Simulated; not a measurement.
A run of the program:

File input.yaml:

```yaml
crystal:
  lattice:
    - [0.0, 3.134, 3.134]
    - [3.134, 0.0, 3.134]
    - [3.134, 3.134, 0.0]
  atoms:
    - { symbol: Sm, position: [0.5, 0.5, 0.5], spin: 5.0 }
    - { symbol: Sb, position: [0.0, 0.0, 0.0] }
hamiltonian:
  xc: pbe
  pseudopotentials: { kind: paw }
magnetization:
  spin_polarized: true
kpoints:
  mp_grid: { grid: [5, 5, 5] }
scf:
  occupations: { method: fermi_dirac, width: 0.05 }
output:
  forces: true
  stress: true
  eigenvalues: true
  write_density: true
  write_potential: true
  elf: true
  volumetric_format: npy
```

Potentials or basis: built-in PAW.

The run is started by

```console
$ dft run input.yaml --threads 2 --pin off --max-ram 5120MiB --backend cpu --events-out ev --progress --plain --runs-dir out
```

Hardware: 2 threads of Arm Neoverse V1, on a shared host.

Problem. How long does it take, and how much memory?

Solution. Run time: 11 s on 2 threads of Arm Neoverse V1, with other jobs on the host, peak memory 0.35 GiB. Counts: scf iterations 38, plane waves 1243, k points 19, bands 23.
